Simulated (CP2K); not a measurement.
Runs of CP2K 2026.2 on SiC (Moissanite 3C). Symmetry: F-43m, No. 216, cubic system. Conventional cell: a = 4.358 Å, b = 4.358 Å, c = 4.358 Å, α = 90.00°, β = 90.00°, γ = 90.00°. Si (site symmetry -43m) is surrounded by 4 C at 1.89 Å. C (site symmetry -43m) is surrounded by 4 Si at 1.89 Å. 

| level | potentials or basis | smearing | EPS_DEFAULT | NGRIDS | points a segment of the path (NPOINTS) | bands added on the path | CUTOFF of the grids | gap on the mesh (eV) | pressure (GPa) |
| --- | --- | --- | --- | --- | --- | --- | --- | --- | --- |
| PBEsol | POTENTIAL_UZH Si GTH-PBE-q4, C GTH-PBE-q4; TZVP-MOLOPT-PBE-GTH basis | fermi-dirac 0.01 eV | 1.0E-10 | 5 | 8 | 2 | 450 Ry | 1.41 | 1.7 |
| r2SCAN | POTENTIAL_UZH Si GTH-SCAN-q4, C GTH-SCAN-q4; TZVP-MOLOPT-SCAN-GTH basis | fermi-dirac 0.1 eV | 1.0E-9 | 4 | 10 | 4 | 675 Ry | (b) | -0.9 |
| TB-mBJ | POTENTIAL_UZH Si GTH-PBE-q4, C GTH-PBE-q4; TZVP-MOLOPT-PBE-GTH basis | fermi-dirac 0.05 eV | 1.0E-9 | 5 | 10 | 6 | 675 Ry | 1.99 | - |
| LDA | GTH_POTENTIALS Si GTH-PADE-q4, C GTH-PADE-q4; TZVP-MOLOPT-PBE-GTH basis | fermi-dirac 0.01 eV | 1.0E-9 | 5 | 6 | 6 | 450 Ry | (a) | -5.4 |

Alike in all rows: task band structure; no spin polarisation; cell as given; k mesh 10 × 10 × 10.

**Question.** Estimate the missing entries.

**Answer.** (a) 1.52; (b) 1.76.

Caveats: the basis of atomic orbitals isn't converged, which shifts pressures, moduli and gaps; the potentials were made for another functional, which shifts forces and pressure (some runs); this is a model potential without an energy functional, so only levels have meaning (some runs).

Runs at the PBE level aren't shown here.

Wall time of the runs with 2 atoms in the input: LDA band structure, 39 s; r2SCAN band structure, 61 s; PBEsol band structure, 75 s; TB-mBJ band structure, 1.7 min. They ran on 2 threads of Arm Neoverse V1. Launch command: `OMP_NUM_THREADS=2 cp2k.psmp -i sic_bands.inp -o sic_bands.out`. The times give a sense of scale, and aren't a controlled comparison. The hosts were shared with other jobs, which can slow a run.
